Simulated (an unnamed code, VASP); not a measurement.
**PbO in two plane-wave programs**

Wanted: the spread between two codes on one cell, functional and k mesh. The cell is taken from a series of runs on this material, whose earlier steps may have relaxed, scaled, displaced or heated it; both programs get it as it stands.

Calculated with the unnamed code; plane waves, with VASP 6.6.1 beside it; HSE06 with D3(BJ).

### Step 1. The starting structure

It takes space group Pca2_1 (No. 29, orthorhombic). The conventional cell has a = 5.791 Å, b = 5.505 Å, c = 5.452 Å, α = 90.00°, β = 90.00°, γ = 90.00°. Nearest to Pb lie 3 O at 2.25 to 2.26 Å. Nearest to O lie 3 Pb at 2.25 to 2.26 Å. Farther neighbours and most contacts between anions are not listed.

### Step 2. VASP: single point, HSE06 with D3(BJ)

With cell and atoms fixed, the geometry can't cause a difference; cores, projectors, grids and the points listed under the comparison can.

Lines of VASP's logs that name or quote its potential files are left out.

The run reads the wave functions of an earlier VASP run, which isn't shown here.

Contents of INCAR:

```
SYSTEM = PbO
PREC = Accurate
ENCUT = 520
EDIFF = 1E-06
NELM = 100
ISMEAR = 0
SIGMA = 0.01
LREAL = .FALSE.
ALGO = Normal
LHFCALC = .TRUE.
AEXX = 0.25
GGA = PE
HFSCREEN = 0.208
IVDW = 12
VDW_S6 = 1
VDW_S8 = 2.31
VDW_A1 = 0.383
VDW_A2 = 5.685
LASPH = .TRUE.
NBANDS = 49
PRECFOCK = Fast
LORBIT = 11
LWAVE = .FALSE.
LCHARG = .FALSE.
NCORE = 8
ISIF = 2
```

Contents of POSCAR:

```
PbO
1.0
    0.0000000000      0.0000000000      5.4517000000
    5.7907900000      0.0000000000      0.0000000000
    0.0000000000      5.5051200000      0.0000000000
Pb O
4 4
Direct
    0.7524840000      0.4740810000      0.2605315089
    0.7524840000      0.9740810000      0.7394684911
    0.2524840000      0.5259190000      0.7394684911
    0.2524840000      0.0259190000      0.2605315089
    0.8670500000      0.1156670000      0.3750339088
    0.8670500000      0.6156670000      0.6249660912
    0.3670500000      0.3843330000      0.3750339088
    0.3670500000      0.8843330000      0.6249660912
```

Contents of KPOINTS:

```
Automatic mesh
0
Gamma
2 2 2
0 0 0
```

The projector-augmented-wave data sets are Pb_d and O (PBE family, release 64).

Launch:

```
mpirun -np 8 vasp_std
```

Numbers of over 12 decimals in the logs are rounded to 6 here.

The program printed:

```text
[banner, memory and clock lines left out]
running    8 mpi-ranks, on    1 nodes
 distrk:  each k-point on    8 cores,    1 groups
 distr:  one band on    8 cores,    1 groups

 POSCAR found type information on POSCAR PbO
 POSCAR found :  2 types and       8 ions
|                                                                             |
|           W    W    AA    RRRRR   N    N  II  N    N   GGGG   !!!           |
|           W    W   A  A   R    R  NN   N  II  NN   N  G    G  !!!           |
|           W    W  A    A  R    R  N N  N  II  N N  N  G       !!!           |
|           W WW W  AAAAAA  RRRRR   N  N N  II  N  N N  G  GGG   !            |
|           WW  WW  A    A  R   R   N   NN  II  N   NN  G    G                |
|           W    W  A    A  R    R  N    N  II  N    N   GGGG   !!!           |
|                                                                             |
|     For optimal performance we recommend to set                             |
|       NCORE = 2 up to number-of-cores-per-socket                            |
|     NCORE specifies how many cores store one orbital (NPAR=cpu/NCORE).      |
|     This setting can greatly improve the performance of VASP for DFT.       |
|     The default, NCORE=1 might be grossly inefficient on modern             |
|     multi-core architectures or massively parallel machines. Do your        |
|     Unfortunately you need to use the default for GW and RPA                |
|     calculations (for HF NCORE is supported but not extensively tested      |
|     yet).                                                                   |
|                                                                             |

 LDA part: xc-table for (Slater+PW92), standard interpolation
 found WAVECAR, reading the header
 POSCAR, INCAR and KPOINTS ok, starting setup
 FFT: planning ... GRIDC
 FFT: planning ... GRID_SOFT
 FFT: planning ... GRID
 reading WAVECAR
 the WAVECAR file was read successfully
 initial charge from wavefunction
 entering main loop
       N       E                     dE             d eps       ncg     rms          rms(c)
DAV:   1    -0.527627551436E+02   -0.52763E+02   -0.16481E+00   857   0.116E+01    0.119E+00
DAV:   2    -0.527803946710E+02   -0.17640E-01   -0.29845E-01  1026   0.256E+00    0.724E-01
DAV:   3    -0.527778841163E+02    0.25106E-02   -0.54386E-02  1239   0.123E+00    0.511E-01
DAV:   4    -0.527766568520E+02    0.12273E-02   -0.40555E-03  1081   0.562E-01    0.304E-01
DAV:   5    -0.527758759971E+02    0.78085E-03   -0.21254E-03  1135   0.307E-01    0.138E-01
DAV:   6    -0.527757522669E+02    0.12373E-03   -0.26430E-04  1040   0.118E-01    0.783E-02
DAV:   7    -0.527756975001E+02    0.54767E-04   -0.71877E-05  1165   0.689E-02    0.488E-02
DAV:   8    -0.527756953520E+02    0.21481E-05   -0.31598E-05   981   0.325E-02    0.308E-02
DAV:   9    -0.527756956484E+02   -0.29638E-06   -0.60514E-06   891   0.195E-02
   1 F= -.55110642E+02 E0= -.55110642E+02  d E =-.607263E-17
```

Hardware: 8 MPI ranks of AMD EPYC 9R45 (Zen 5), shared host.

Parts of OUTCAR (step 2):

```text
ion  position               nearest neighbor table
   1  0.752  0.474  0.261-   7 2.25   6 2.26   5 2.26   4 3.76   4 3.76   3 3.80   3 3.80   2 3.92
                             2 3.92   3 3.97   3 3.97   2 4.08   2 4.08
   2  0.752  0.974  0.739-   8 2.25   5 2.26   6 2.26   3 3.76   3 3.76   4 3.80   4 3.80   1 3.92
                             1 3.92   4 3.97   4 3.97   1 4.08   1 4.08
   3  0.252  0.526  0.739-   6 2.25   7 2.26   8 2.26   2 3.76   2 3.76   1 3.80   1 3.80   4 3.92
                             4 3.92   1 3.97   1 3.97   4 4.08   4 4.08
   4  0.252  0.026  0.261-   5 2.25   8 2.26   7 2.26   1 3.76   1 3.76   2 3.80   2 3.80   3 3.92
                             3 3.92   2 3.97   2 3.97   3 4.08   3 4.08
   5  0.867  0.116  0.375-   4 2.25   2 2.26   1 2.26
   6  0.867  0.616  0.625-   3 2.25   1 2.26   2 2.26
   7  0.367  0.384  0.375-   1 2.25   3 2.26   4 2.26
   8  0.367  0.884  0.625-   2 2.25   4 2.26   3 2.26

  LATTYP: Found a simple orthorhombic cell.
 ALAT       =     5.4517000000
 B/A-ratio  =     1.0097987784
 C/A-ratio  =     1.0621989471

 Subroutine GETGRP returns: Found  4 space group operations
 (whereof  1 operations were pure point group operations)

The static configuration has the point symmetry C_1 .
 The point group associated with its full space group is C_2v.

 Found      8 irreducible k-points:

   k-points           NKPTS =      8   k-points in BZ     NKDIM =      8   number of bands    NBANDS=     49

   dimension x,y,z NGX =    42 NGY =   48 NGZ =   42
   dimension x,y,z NGXF=    84 NGYF=   96 NGZF=   84

   ENCUT  =  520.0 eV  38.22 Ry    6.18 a.u.  10.14 10.77 10.24*2*pi/ulx,y,z

   NELECT =      80.0000    total number of electrons

 k-points in reciprocal lattice and weights: Automatic mesh
   0.00000000  0.00000000  0.00000000       0.125
   0.50000000  0.00000000  0.00000000       0.125
   0.00000000  0.50000000  0.00000000       0.125
   0.50000000  0.50000000  0.00000000       0.125
   0.00000000  0.00000000  0.50000000       0.125
   0.50000000  0.00000000  0.50000000       0.125
   0.00000000  0.50000000  0.50000000       0.125
   0.50000000  0.50000000  0.50000000       0.125

  exchange ACFDT corr.  =         0.00000000  see jH, gK, PRB 81, 115126

 average (electrostatic) potential at core
       1 -86.4817       2 -86.4817       3 -86.4817       4 -86.4817       5 -63.8945
       6 -63.8944       7 -63.8945       8 -63.8945

 E-fermi :   3.2282

 k-point     1 :       0.0000    0.0000    0.0000
  band No.  band energies     occupation
    ...
     36       1.0696      2.00000
     37       1.7071      2.00000
     38       1.8270      2.00000
     39       2.2956      2.00000
     40       3.1713      2.00000
     41       6.6854      0.00000
     42       6.9373      0.00000
     43       7.8224      0.00000
     44       8.8143      0.00000
     45       9.7731      0.00000
    ...

 k-point     2 :       0.5000    0.0000    0.0000
  band No.  band energies     occupation
    ...
     36       1.2350      2.00000
     37       1.3573      2.00000
     38       1.3573      2.00000
     39       2.3328      2.00000
     40       2.3328      2.00000
     41       7.4460      0.00000
     42       7.4460      0.00000
     43       8.5830      0.00000
     44       8.5830      0.00000
     45       8.8670      0.00000
    ...

 k-point     3 :       0.0000    0.5000    0.0000
  band No.  band energies     occupation
    ...
     36       1.4384      2.00000
     37       1.7477      2.00000
     38       1.7477      2.00000
     39       2.4926      2.00000
     40       2.4926      2.00000
     41       8.0211      0.00000
     42       8.0211      0.00000
     43       8.2713      0.00000
     44       8.2713      0.00000
     45       8.9942      0.00000
    ...

 Edisp (eV)   -2.33495

  Total      -5.75590    -3.98206    -5.50514     0.00000     0.00000     0.00000
  in kB     -53.06243   -36.70980   -50.75076     0.00000     0.00000     0.00000
  external pressure =      -46.84 kB  Pullay stress =        0.00 kB

  energy-cutoff  :      520.00
  volume of cell :      173.79
      direct lattice vectors                 reciprocal lattice vectors
     0.000000000  0.000000000  5.451700000     0.000000000  0.000000000  0.183429022
     5.790790000  0.000000000  0.000000000     0.172688010  0.000000000  0.000000000
     0.000000000  5.505120000  0.000000000     0.000000000  0.181649083  0.000000000

 POSITION                                       TOTAL-FORCE (eV/Angst)
 -----------------------------------------------------------------------------------
      2.74530      1.43426      4.10232        -0.233826      0.624579     -0.065625
      5.64070      4.07086      4.10232        -0.233826     -0.624579     -0.065625
      3.04549      4.07086      1.37647         0.233826     -0.624579     -0.065625
      0.15009      1.43426      1.37647         0.233826      0.624579     -0.065625
      0.66980      2.06461      4.72690         0.111679      0.151683      0.065625
      3.56520      3.44051      4.72690         0.111679     -0.151683      0.065625
      2.22559      2.06461      2.00105        -0.111679      0.151683      0.065625
      5.12099      3.44051      2.00105        -0.111679     -0.151683      0.065625
 -----------------------------------------------------------------------------------
    total drift:                                0.000086     -0.000015      0.003871

  FREE ENERGIE OF THE ION-ELECTRON SYSTEM (eV)
  ---------------------------------------------------
  free  energy   TOTEN  =       -55.1106420126 eV

  energy  without entropy=      -55.1106420126  energy(sigma->0) =      -55.11064201

 total charge
# of ion       s       p       d       tot
------------------------------------------
    1        1.406   0.601   9.876  11.884
    2        1.406   0.601   9.876  11.884
    3        1.406   0.601   9.876  11.884
    4        1.406   0.601   9.876  11.884
    5        1.577   3.406   0.000   4.982
    6        1.577   3.406   0.000   4.982
    7        1.577   3.406   0.000   4.982
    8        1.577   3.406   0.000   4.982
--------------------------------------------------
tot         11.933  16.028  39.503  67.464

[... 3 further parts left out ...]
```

The run ends at a pressure of -4.68 GPa, with forces up to 0.67 eV/Å.

(Part 1 of 2 ends here.)

[Lines on the potential files, build, host, timing and source positions are cut from VASP's logs without a mark.]

[Logs are printed without paths, hosts, clocks, repeated set-up lines and the standing remarks that a program may print on its own settings, such as how far it seeks lower states.]

[Hosts, paths, dates, database ids (printed as entryN), source tags and the programs' standing remarks are cut or masked in the printed files.]

[VASP runs that did not converge can be left out without a line of their own.]
